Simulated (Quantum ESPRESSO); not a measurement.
# LiMnAs: equation of state with PBEsol

LiMnAs:

```
CELL_PARAMETERS angstrom
4.26300 0.00000 0.00000
0.00000 4.26300 0.00000
0.00000 0.00000 6.17900
ATOMIC_POSITIONS crystal
As 0.50000 0.00000 0.24200
As 0.00000 0.50000 0.75800
Mn 0.50000 0.50000 0.00000
Mn 0.00000 0.00000 0.00000
Li 0.50000 0.50000 0.50000
Li 0.00000 0.00000 0.50000
```

```
Program             : Quantum ESPRESSO 7.5
Task                : equation of state
Functional          : PBEsol
Potentials or basis : GBRV 1.5 PBEsol
Cutoff              : 612 eV
Density cutoff      : 4898 eV
k mesh              : 6 × 6 × 5
Occupations         : fermi-dirac, width 0.05 eV
Spin                : collinear spin, ferromagnetic start
Starting moments    : [0.0, 0.0, 4.0, 4.0, 0.0, 0.0] μB
```

- Equilibrium volume: outside the volumes run

Energy against volume, from the lowest point:
| volume (Å³/atom) | energy (meV/atom) |
| --- | --- |
| 17.592 | 0.00 |
| 17.967 | 7.73 |
| 18.341 | 16.51 |
| 18.715 | 26.05 |
| 19.090 | 36.52 |
| 19.464 | 48.17 |
| 19.838 | 60.85 |

All runs of the series together: 15 min on 2 threads of Arm Neoverse V2, with other jobs on the host.
